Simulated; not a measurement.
Run this with the program's Python interface and show what comes out.

Script `convert_ca2sn.py`:
```python
from pathlib import Path

import dft as az
import numpy as np

XC = "pbesol"
DISPERSION = "d4"
ECUT = 380
KGRID = (2, 3, 2)


def main() -> None:
    vectors = np.array([
        [7.944007, 0.0, 0.0],
        [0.0, 5.066795, 0.0],
        [0.0, 0.0, 9.560259],
    ])
    structure = (
        az.Lattice.of(vectors)
        .atom("Ca", (0.843468, 0.75, 0.429639))
        .atom("Ca", (0.156532, 0.25, 0.570361))
        .atom("Ca", (0.343468, 0.75, 0.070361))
        .atom("Ca", (0.656532, 0.25, 0.929639))
        .atom("Ca", (0.977322, 0.75, 0.817147))
        .atom("Ca", (0.022678, 0.25, 0.182853))
        .atom("Ca", (0.477322, 0.75, 0.682853))
        .atom("Ca", (0.522678, 0.25, 0.317147))
        .atom("Sn", (0.249534, 0.75, 0.390707))
        .atom("Sn", (0.750466, 0.25, 0.609293))
        .atom("Sn", (0.749534, 0.75, 0.109293))
        .atom("Sn", (0.250466, 0.25, 0.890707))
    )

    job = (
        structure.calculation()
        .functional(XC, dispersion=DISPERSION)
        .pseudopotentials("paw")
        .basis(ECUT)
        .kpoints(*KGRID, center="gamma")
        .occupations(az.OccupationsMethod.TETRAHEDRON)
        .mixing("anderson", preconditioner="kerker")
        .eigensolver("davidson", full_accuracy=True)
    )
    Path("written.yaml").write_text(job.to_yaml())
    back = az.Calculation.from_yaml("written.yaml")
    print(back.to_python())
    print("same input:", back.to_yaml() == job.to_yaml())


if __name__ == "__main__":
    main()
```

```console
$ python convert_ca2sn.py
(
    az.Lattice.of(((7.944007, 0.0, 0.0), (0.0, 5.066795, 0.0), (0.0, 0.0, 9.560259)))
    .atom("Ca", (0.843468, 0.75, 0.429639))
    .atom("Ca", (0.156532, 0.25, 0.570361))
    .atom("Ca", (0.343468, 0.75, 0.070361))
    .atom("Ca", (0.656532, 0.25, 0.929639))
    .atom("Ca", (0.977322, 0.75, 0.817147))
    .atom("Ca", (0.022678, 0.25, 0.182853))
    .atom("Ca", (0.477322, 0.75, 0.682853))
    .atom("Ca", (0.522678, 0.25, 0.317147))
    .atom("Sn", (0.249534, 0.75, 0.390707))
    .atom("Sn", (0.750466, 0.25, 0.609293))
    .atom("Sn", (0.749534, 0.75, 0.109293))
    .atom("Sn", (0.250466, 0.25, 0.890707))
    .calculation()
    .basis(cutoff=380.0)
    .kpoints(2, 3, 2, shift=(0.0, 0.0, 0.0))
    .functional("pbesol", dispersion="d4")
    .pseudopotentials(kind="paw")
    .mixing(algorithm="anderson", preconditioner="kerker")
    .occupations(method="tetrahedron")
    .eigensolver(kind="davidson", full_accuracy=True)
)

same input: True
```

`written.yaml`, as written:
```yaml
crystal:
  lattice:
    - [7.944007, 0.0, 0.0]
    - [0.0, 5.066795, 0.0]
    - [0.0, 0.0, 9.560259]
  atoms:
    - { symbol: Ca, position: [0.843468, 0.75, 0.429639] }
    - { symbol: Ca, position: [0.156532, 0.25, 0.570361] }
    - { symbol: Ca, position: [0.343468, 0.75, 0.070361] }
    - { symbol: Ca, position: [0.656532, 0.25, 0.929639] }
    - { symbol: Ca, position: [0.977322, 0.75, 0.817147] }
    - { symbol: Ca, position: [0.022678, 0.25, 0.182853] }
    - { symbol: Ca, position: [0.477322, 0.75, 0.682853] }
    - { symbol: Ca, position: [0.522678, 0.25, 0.317147] }
    - { symbol: Sn, position: [0.249534, 0.75, 0.390707] }
    - { symbol: Sn, position: [0.750466, 0.25, 0.609293] }
    - { symbol: Sn, position: [0.749534, 0.75, 0.109293] }
    - { symbol: Sn, position: [0.250466, 0.25, 0.890707] }
basis:
  ecutwfc: 380.0
kpoints:
  mp_grid:
    grid: [2, 3, 2]
    shift: [0.0, 0.0, 0.0]
hamiltonian:
  xc: pbesol
  dispersion: d4
  pseudopotentials:
    kind: paw
scf:
  mixing:
    algorithm: anderson
    preconditioner: kerker
  occupations:
    method: tetrahedron
  eigensolver:
    kind: davidson
    full_accuracy: true
```

The input is only written out: it wasn't run, and its settings aren't tested. The structure comes from a database and needn't be a stable phase.

The run behind this (12 atoms in its input) took 0.4 s on one thread of Arm Neoverse V2. The host was shared with other jobs. The program was a development build.
